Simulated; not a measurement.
A run of the program is set up as follows.

File input.yaml:

```yaml
crystal:
  lattice:
    - [8.27706003, 0.0, 0.0]
    - [0.0, 4.40433797, 2.4810154021]
    - [0.0, -4.40433797, 2.4810154021]
  atoms:
    - { symbol: Si, position: [0.06267094, 0.65976343, 0.33132652] }
    - { symbol: Si, position: [0.56267094, 0.33132652, 0.65976343] }
    - { symbol: Si, position: [0.43732906, 0.65976343, 0.33132652] }
    - { symbol: Si, position: [0.93732906, 0.33132652, 0.65976343] }
    - { symbol: O, position: [0.95668027, 0.96807212, 0.53467447] }
    - { symbol: O, position: [0.5, 0.39658322, 0.39658322] }
    - { symbol: O, position: [0.04331973, 0.53467447, 0.96807212] }
    - { symbol: O, position: [0.75, 0.42638748, 0.73876801] }
    - { symbol: O, position: [0.45668027, 0.53467447, 0.96807212] }
    - { symbol: O, position: [0.25, 0.73876801, 0.42638748] }
    - { symbol: O, position: [0.54331973, 0.96807212, 0.53467447] }
    - { symbol: O, position: [0.0, 0.39658322, 0.39658322] }
hamiltonian:
  xc: pbesol
  pseudopotentials: { kind: paw }
  dispersion: d4
kpoints:
  mp_grid: { grid: [4, 6, 6] }
scf:
  occupations: { method: fermi_dirac, width: 0.05 }
output:
  forces: true
  stress: true
  eigenvalues: true
relax:
  f_tol: 0.01
  max_steps: 40
  cell: { stress_tol: 0.05 }
```

Potentials or basis: built-in PAW.

Launch:

```console
$ dft run input.yaml --threads 4 --pin off --max-ram 11264MiB --backend cpu --events-out ev --progress --plain --runs-dir out
```

Question: Estimate the relaxed volume.

Answer: 14.88 Å³/atom.

Question: What does it give for the band gap on the k mesh?

Answer: 5.77 eV, direct.

Final structure:
```cif
data_structure
_symmetry_space_group_name_H-M 'P 1'
_symmetry_Int_Tables_number 1
_cell_length_a 8.2619
_cell_length_b 5.0257
_cell_length_c 5.0257
_cell_angle_alpha 121.175
_cell_angle_beta 90.000
_cell_angle_gamma 90.000
_cell_volume 178.54
loop_
_atom_site_label
_atom_site_type_symbol
_atom_site_fract_x
_atom_site_fract_y
_atom_site_fract_z
_atom_site_occupancy
Si1 Si 0.06277 0.65952 0.33137 1
Si2 Si 0.56277 0.33137 0.65952 1
Si3 Si 0.43723 0.65952 0.33137 1
Si4 Si 0.93723 0.33137 0.65952 1
O1 O 0.95331 0.96572 0.54106 1
O2 O 0.50000 0.38554 0.38554 1
O3 O 0.04669 0.54106 0.96572 1
O4 O 0.75000 0.43467 0.74492 1
O5 O 0.45331 0.54106 0.96572 1
O6 O 0.25000 0.74492 0.43467 1
O7 O 0.54669 0.96572 0.54106 1
O8 O 0.00000 0.38554 0.38554 1
```

Caveat: the plane-wave basis is chosen anew once the cell has moved, so the energies of steps on either side of that aren't comparable; the pressure holds a Pulay correction of +0.6 GPa for the finite cutoff; the PAW data sets come from PBE, with cores solved anew for the run's functional, which leaves a small shift of forces and pressure. A k mesh can miss the band edges.

Timing: the PBEsol+D4 cell relaxation behind this (12 atoms in its input) needed 56 s (wall time) on 4 threads of Arm Neoverse V2, with a peak memory of 0.62 GiB. The host was shared, so the time is rough. The program was a development build.
